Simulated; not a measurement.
Runs of the program on Ca. Symmetry: Fm-3m, No. 225, cubic system. Conventional cell: a = 5.588 Å, b = 5.588 Å, c = 5.588 Å, α = 90.00°, β = 90.00°, γ = 90.00°. Around Ca (site symmetry m-3m) lie 12 Ca at 3.95 Å.

| task | level | cell | cutoff (eV) | gap on the mesh (eV) | pressure (GPa) | relaxed volume (Å³/atom) |
| --- | --- | --- | --- | --- | --- | --- |
| relaxation of cell and atoms | PBE+D3(BJ) | relaxed | - | - | 0.0 | 40.12 |
| relaxation of cell and atoms | PBE | relaxed | - | - | 0.0 | 42.13 |
| single point | PBE | strain = -0.01 | 80 | none | -0.4 | - |
| relaxation of cell and atoms | PBE | relaxed to 20 GPa | - | - | 20.0 | - |
| single point | PBE | strain = -0.04 | 84 | none | 0.1 | - |
| single point | PBE | strain = 0.04 | 79 | none | -1.1 | - |
| relaxation of cell and atoms | PBE | relaxed to 10 GPa | - | - | 10.0 | - |
| single point | PBE | strain = 0.0 | 79 | none | (a) | - |
| relaxation of cell and atoms | PBE+D4 | relaxed | - | - | 0.0 | (b) |
| relaxation of cell and atoms | PBE | relaxed to 5 GPa | - | - | 5.0 | - |
| single point | PBE | strain = -0.02 | 81 | none | (c) | - |

Alike in all rows: potentials or basis all-electron LAPW, scalar-relativistic; no spin polarisation; k mesh 8 × 8 × 8; smearing fermi-dirac 0.05 eV; basis error allowed 0.001 eV/atom.

**Question.** Fill in the values left out.

**Answer.** (a) -0.6; (b) 41.84; (c) -0.2.

Caveats: the volume moved by over 15 % (some runs).

A gap of «none» marks a metal or a gap under the smearing width.

Wall-clock times: PBE single point (5 runs), 0.8 to 2.7 s each; PBE cell relaxation (4 runs), 2.1 to 3.6 s each; PBE+D3(BJ) cell relaxation, 3.3 s; PBE+D4 cell relaxation, 15 s. They ran on one thread of Arm Neoverse V1 or Arm Neoverse V2. Launch command: `dft run input.yaml --threads 1 --pin off --max-ram 3072MiB --backend cpu --events-out ev --progress --plain --runs-dir out`. Each time covers all that its run computed. The hosts were shared with other jobs. The program was a development build.
